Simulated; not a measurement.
**AgBiSCl2, a database entry at a rescaled volume**

```yaml
crystal:
  lattice:
    - [3.96309, 0.00000, 0.00000]
    - [1.98155, -6.84234, 0.00000]
    - [0.00000, 0.00000, -8.80643]
  atoms:
    - { symbol: Cl, position: [0.34378, 0.31244, 0.43785] }
    - { symbol: Cl, position: [0.65622, 0.68756, 0.93785] }
    - { symbol: Cl, position: [0.65622, 0.68756, 0.56215] }
    - { symbol: Cl, position: [0.34378, 0.31244, 0.06215] }
    - { symbol: Bi, position: [0.29152, 0.41696, 0.75000] }
    - { symbol: Bi, position: [0.70848, 0.58304, 0.25000] }
    - { symbol: Ag, position: [0.00000, 0.00000, 0.50000] }
    - { symbol: Ag, position: [0.00000, 0.00000, 0.00000] }
    - { symbol: S, position: [0.91903, 0.16194, 0.75000] }
    - { symbol: S, position: [0.08097, 0.83806, 0.25000] }
```

The numbers come from plane-wave PAW DFT: PBE, no spin polarisation, 420 eV, 7×7×3 Γ-centred k points, fermi-dirac occupations (width 0.0216 eV). Nothing was relaxed.

(1) Which element gives electrons and which takes them?

(2) Is there a gap, and of what kind?

(3) What do density and ELF say about some of the short contacts?

(4) What is the formation energy?

(5) What is the character of the valence top and the conduction bottom?

(6) Which atom feels the largest force, and which way?

(7) Is the cell too large or too small?

Origin: a database entry at a rescaled volume. Caveats: no spin-orbit coupling, which can shift this gap by tenths of an eV.

## Answers

(1) Bader charges in e: Ag +0.49, Bi +1.47, S -0.72, Cl -0.62. In the mean Bi gives up most and S takes most.

(2) The gap is 1.06 eV, direct at the points sampled. A semilocal functional usually gives too small a gap.

(3) Ag–S at 2.46 Å: least valence density 0.47 e/Å³ and ELF 0.28 there. Bi–S at 2.64 Å: least valence density 0.44 e/Å³ and ELF 0.47 there. Cl–Bi at 2.84 Å: least valence density 0.27 e/Å³ and ELF 0.27 there. Both are smooth PAW fields, read partly inside the augmentation spheres.

(4) -0.63 eV an atom against the elements' usual phases (free molecules for gases, crystals otherwise, with no correction for O₂ or N₂), so it is bound against them; other compounds may still compete. Relaxing would lower it.

(5) Within 0.7 eV of the edges, the states project mainly on Ag d (34 %), S p (29 %) and Cl p (24 %) below the gap and on Bi p (65 %) above it.

(6) The largest is on Bi5 (and as large on other atoms): 0.44 eV/Å, components (0.00, -0.44, 0.00). It makes 131° with the line to a nearest neighbour, S9 at 2.64 Å.

(7) The pressure is 2.2 GPa (compression positive), so with the atoms held at these fractions the cell would first expand. The principal stresses 1.0, 2.7, 3.0 GPa differ, so its shape would change too.

The run behind this (10 atoms in its input) took 2.1 min on one thread (processor not recorded). The program was a development build.
